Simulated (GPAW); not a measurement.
# LuSb (Fm-3m) in GPAW: equation of state

Aim: energy against volume of LuSb in PBE, for its equilibrium volume and stiffness.

All numbers are computed with GPAW 26.7.0; they aren't measurements. Logs are shortened: lines on timing, memory, paths and dates and some standing lists are left out, and cuts for length are marked. The log counts tension as positive stress, the text compression.

**1. The crystal as given**

The structure is cubic, space group Fm-3m (No. 225). The conventional cell has a = 6.079 Å, b = 6.079 Å, c = 6.079 Å, α = 90.00°, β = 90.00°, γ = 90.00°. Around Lu (site symmetry m-3m) lie 6 Sb at 3.04 Å. Sb (site symmetry m-3m) is surrounded by 6 Lu at 3.04 Å.

The cell is a database's computed one.

**2. Equation of state, PBE**

run.py

```python
from ase import Atoms
from ase.eos import EquationOfState
from ase.io import Trajectory
from ase.units import GPa
from gpaw import GPAW, PW

atoms = Atoms(['Lu', 'Sb'],
              cell=[[0.0, 3.0393308489, 3.0393308489],
                    [3.0393308489, 0.0, 3.0393308489],
                    [3.0393308489, 3.0393308489, 0.0]],
              scaled_positions=[[0.0, 0.0, 0.0],
                                [0.5, 0.5, 0.5]],
              pbc=True)

traj = Trajectory('eos.traj', 'w')
volumes, energies = [], []
for x in [0.94, 0.96, 0.98, 1.0, 1.02, 1.04, 1.06]:
    a = atoms.copy()
    a.set_cell(atoms.cell * x**(1 / 3), scale_atoms=True)
    calc = GPAW(mode=PW(800),
                xc='PBE',
                kpts={'size': (8, 8, 8), 'gamma': True},
                occupations={'name': 'fermi-dirac', 'width': 0.05},
                nbands=35,
                convergence={'density': 1e-05, 'energy': 1e-05},
                maxiter=150,
                txt=f'eos-{x:.2f}.txt')
    a.calc = calc
    energies.append(a.get_potential_energy(force_consistent=True))
    volumes.append(a.get_volume())
    p = -a.get_stress()[:3].mean() / GPa
    calc.write(f'eos-{x:.2f}.gpw')
    traj.write(a)
    print(f'{x:.2f} {volumes[-1]:10.4f} A^3 {energies[-1]:14.6f} eV {p:9.3f} GPa', flush=True)

v0, e0, B = EquationOfState(volumes, energies, eos='birchmurnaghan').fit()
print(f'V0 = {v0:.4f} A^3, E0 = {e0:.6f} eV, B0 = {B / GPa:.2f} GPa')
```

Potentials or basis: GPAW PAW data sets (gpaw-data 1.2.1), pw.

Run with:

```bash
OMP_NUM_THREADS=1 python run.py
```

What it wrote:

```text
__  _  _
 | _ |_)|_||  |
 |__||  | ||/\| - 26.7.0

Input parameters:
  mode=PW(ecut=800.0),
  convergence={'density': 1e-05, 'energy': 1e-05},
  kpts=MonkhorstPack(size=(8, 8, 8), gamma=True),
  maxiter=150,
  nbands=35,
  occupations=Occupations(name='fermi-dirac', width=0.05),
  xc=XC(name='PBE')

Diagonalizing LCAO Hamiltonian
Converting LCAO to pw mode

                Sb

       Lu

Atoms  # Å, Bohr magnetons
|   | symbol |        x |        y |        z |    initial magnetic moments |
|---|--------|----------|----------|----------|-----------------------------|
| 0 |     Lu | 0.000000 | 0.000000 | 0.000000 | ( 0.0000,  0.0000,  0.0000) |
| 1 |     Sb | 2.977286 | 2.977286 | 2.977286 | ( 0.0000,  0.0000,  0.0000) |

Unit cell  # Å
| periodic |        x |        y |        z |  lengths |    angles |
|----------|----------|----------|----------|----------|-----------|
|      yes | 0.000000 | 2.977286 | 2.977286 | 4.210519 | 60.000000 |
|      yes | 2.977286 | 0.000000 | 2.977286 | 4.210519 | 60.000000 |
|      yes | 2.977286 | 2.977286 | 0.000000 | 4.210519 | 60.000000 |

Number of symmetries: 48
[... 51 lines left out ...]

BZ-sampling:
  Number of BZ points: 512
  Number of IBZ points: 29

  Monkhorst-Pack size: [8, 8, 8]
  Monkhorst-Pack shift: [0.0625, 0.0625, 0.0625]

K-points  # in reciprocal-cell coordinates
|     |                                coordinates |     weight |
|-----|--------------------------------------------|------------|
|   0 | (  0.00000000,   0.00000000,   0.00000000) | 0.00195312 |
|   1 | (  0.12500000,   0.12500000,   0.00000000) | 0.01171875 |
|   2 | (  0.12500000,   0.12500000,   0.12500000) | 0.01562500 |
|   3 | (  0.25000000,   0.12500000,   0.12500000) | 0.02343750 |
|   4 | (  0.25000000,   0.25000000,   0.00000000) | 0.01171875 |
|   5 | (  0.25000000,   0.25000000,   0.12500000) | 0.04687500 |
|   6 | (  0.25000000,   0.25000000,   0.25000000) | 0.01562500 |
|   7 | (  0.37500000,   0.25000000,  -0.37500000) | 0.04687500 |
|   8 | (  0.37500000,   0.25000000,   0.12500000) | 0.04687500 |
|   9 | (  0.37500000,   0.25000000,   0.25000000) | 0.04687500 |
| ... |                                            |            |
|  28 | (  0.50000000,   0.50000000,   0.50000000) | 0.00781250 |

Plane wave coefficients: 2733
Cutoff: 800.0 eV

Spin-components: 1 (collinear spins)
Bands:           35
Projectors:      14
Spin-degeneracy: 2
Datatype:        complex128

Parallelization:
  kpt:    1
  domain: 1
  band:   1

Density:
  Valence electrons: 40.0
  Components: 1
  Grid points: [28 28 28]
  Charge: 0.0  # |e|

Potential:
  Grid points: [28 28 28]

species:
  Lu:
    name:    Lutetium
    Z:       71.0
    valence: 25
    core:    46
    charge:  0.0  # [|e|]
    compensation charges:
      type: gauss
      rc: 0.35  # [Å]
      lmax: 2
    cutoffs:
      filter: 1.17  # [Å]
      core: 1.59  # [Å]
    projectors
    | kind |    occ | energy [eV] | rcut [Å] |
    |------|--------|-------------|----------|
    |   5s |  2.000 |     -61.058 |    1.164 |
    |   6s |  2.000 |      -4.659 |    1.164 |
    |   5p |  6.000 |     -31.661 |    1.164 |
    |   6p |  0.000 |      -1.345 |    1.164 |
    |   5d |  1.000 |      -1.749 |    1.164 |
    |   4f | 14.000 |      -9.614 |    1.164 |
    |    d |        |      25.463 |    1.164 |
    |    f |        |      17.597 |    1.164 |

    Using partial waves for Lu as LCAO basis

  Sb:
    name:    Antimony
    Z:       51.0
    valence: 15
    core:    36
    charge:  0.0  # [|e|]
    compensation charges:
      type: gauss
      rc: 0.36  # [Å]
      lmax: 2
    cutoffs:
      filter: 2.23  # [Å]
      core: 2.23  # [Å]
    projectors
    | kind |    occ | energy [eV] | rcut [Å] |
    |------|--------|-------------|----------|
    |   5s |  2.000 |     -12.815 |    1.154 |
    |   5p |  3.000 |      -4.830 |    1.233 |
    |   4d | 10.000 |     -33.514 |    1.196 |
    |    s |        |      14.396 |    1.154 |
    |    p |        |      22.381 |    1.233 |
    |    d |        |      -6.303 |    1.196 |

    Using partial waves for Sb as LCAO basis

Reference energy: -572568.793396  # eV

eigensolver:
  PPCG
  Converge bands: occupied
  niter=2

density mixing:
  MSR1-Mixer
  Pratt-step length: 0.05
  Maximum mixing coefficient: 0.75
  Old densities: 10
  SVD Regularization: 0.005
  Good broyden scale: 1.0
  Trust region scale: 1.0
  Backstep threshold: 4.0
  History deletion threshold: 6.0
  Fourier metric: weight=20.0, sigma=0.015

occupation numbers:
  Fermi-Dirac:
    width: 0.0500  # eV

poisson solver:
  ecut: 6400.0  # eV

xc functional:
  name: PBE with 2 nearest neighbor stencil

convergence criteria:
- Maximum integral of absolute [dens]ity change: 1e-05 electrons / valence electron
- Maximum [total energy] change in last 3 cyles: 1e-05 eV / valence electron
- Maximum integral of absolute [eigenst]ate change: 4e-08 eV^2 / valence electron
maximum number of iterations: 150

SCF iterations
|iter     | |      energy | eigst |  dens |
|---------|-|-------------|-------|-------|
|iter:   1| |  -10.649408 | -0.11 |       |
|iter:   2| |  -10.595428 | -2.26 | -1.50 |
|iter:   3| |  -10.406634 | -1.96 | -1.53 |
|iter:   4| |  -10.407483 | -2.97 | -2.05 |
|iter:   5| |  -10.407835 | -3.58 | -2.41 |
|iter:   6| |  -10.408191 | -4.78 | -2.88 |
|iter:   7| |  -10.408205c| -6.12 | -3.73 |
|iter:   8| |  -10.408206c| -7.64c| -4.58 |
|iter:   9| |  -10.408206c| -8.30c| -5.00 |
|iter:  10| |  -10.408206c| -9.12c| -5.91c|

Converged in 10 steps
Energy contributions relative to reference atoms: (reference = -572568.793396)

Energy contributions:
  Kinetic:           5.778546
  Coulomb:          -4.612699
  Zero:              0.065390
  External:          0.000000
  Xc:              -11.637400
  Entropy:          -0.004085
  Spinorbit:         0.000000
  ----------------------------
  Free energy:     -10.410248
  Extrapolated:    -10.408206

dipole moment: (-27.284621, -27.284621, -27.284621)  # |e|*Ang

Fermi level: 8.538
Eigenvalues  # (at kpt = [0.000, 0.000, 0.000])
| band index |      eig [eV] | occ [0-2] |
|------------|---------------|-----------|
|          0 |       -47.949 |     2.000 |
|        ... |               |           |
|          9 |        -2.153 |     2.000 |
|         10 |         3.379 |     2.000 |
|         11 |         3.379 |     2.000 |
|         12 |         3.379 |     2.000 |
|         13 |         3.396 |     2.000 |
|         14 |         3.431 |     2.000 |
|         15 |         3.431 |     2.000 |
|         16 |         3.431 |     2.000 |
|         17 |         9.482 |     0.000 |
|         18 |         9.482 |     0.000 |
|         19 |         9.482 |     0.000 |
|         20 |         9.731 |     0.000 |
|         21 |         9.731 |     0.000 |
|         22 |         9.731 |     0.000 |
|         23 |        10.548 |     0.000 |
|         24 |        10.548 |     0.000 |
|        ... |               |           |
|         34 |        25.585 |     0.000 |

No gap
No difference between direct/indirect transitions

Stress tensor  # eV/Ang^3
|         x |         y |         z |
|-----------|-----------|-----------|
| -0.030397 | -0.000000 | -0.000000 |
| -0.000000 | -0.030397 |  0.000000 |
| -0.000000 |  0.000000 | -0.030397 |

# Writing to eos-0.94.gpw (mode='')
```

Run time: 6.3 min. Hardware: 1 thread of Arm Neoverse V2, shared host; peak memory 0.5 GiB.

What came out:

| Property | Result |
| --- | --- |
| Equilibrium volume | 28.28 Å³/atom |
| Bulk modulus | 62 GPa |
| Pressure derivative of the bulk modulus | 4.0 |

Energy against volume, from the lowest point:
```csv
volume (Å³/atom),energy (meV/atom)
26.391,27.19
26.953,12.81
27.514,3.91
28.076,0.00
28.637,0.56
29.199,5.22
29.760,13.57
```

Caveat: one-centre terms of the f shell are cut off.
